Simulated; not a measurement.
## AgI (Iodargyrite): the effect of functional

AgI (Iodargyrite):

```
I Ag
1.0
     4.55919    0.00000    0.00000
    -2.27960    3.94838    0.00000
     0.00000    0.00000    7.46953
I Ag
2 2
Direct
  0.33333 0.66667 0.50000
  0.66667 0.33333 0.00000
  0.33333 0.66667 0.13000
  0.66667 0.33333 0.63000
```

The cell isn't the ideal one: volume scaled by 0.98.

Alike in all runs:

| Property | Result |
| --- | --- |
| Program | unnamed code |
| Task | single point |
| Potentials or basis | built-in PAW |
| k mesh | 7 × 7 × 4 |
| Occupations | fermi-dirac, width 0.05 eV |
| Spin | no spin polarisation |

| functional | cutoff | gap on the mesh (eV) | pressure (GPa) |
| --- | --- | --- | --- |
| PBEsol | 420 eV (not typed: the program's choice for these potentials) | 1.24 | -0.1 |
| r2SCAN | 500 eV (not typed: the program's choice for these potentials) | 1.87 | 1.9 |
| LDA | 420 eV (not typed: the program's choice for these potentials) | 1.09 | -1.8 |
| PBE | 420 eV (not typed: the program's choice for these potentials) | ? | ? |

Problem. What does the run with functional PBE give?

Solution. gap on the mesh 1.38 eV; pressure 2.6 GPa.

Caveats: odd divisions of the mesh miss points on the zone boundary, where band edges often lie, so the gap on the mesh can be too wide; spin-orbit coupling is left out, which moves the levels of the heavy elements; the PAW data sets come from PBE, with cores solved anew for the run's functional, which leaves a small shift of forces and pressure (some runs).

Wall-clock times with 4 atoms in the input: LDA single point, 5.9 s; PBEsol single point, 6.4 s; PBE single point, 7.1 s; r2SCAN single point, 20 s. They ran on 2 threads of Intel Xeon at 2.7 GHz. Launch command: `dft run input.yaml --threads 2 --pin off --max-ram 5632MiB --backend cpu --events-out ev --progress --plain --runs-dir out`. The times give a sense of scale, and aren't a controlled comparison. The hosts were shared with other jobs. The program was a development build.
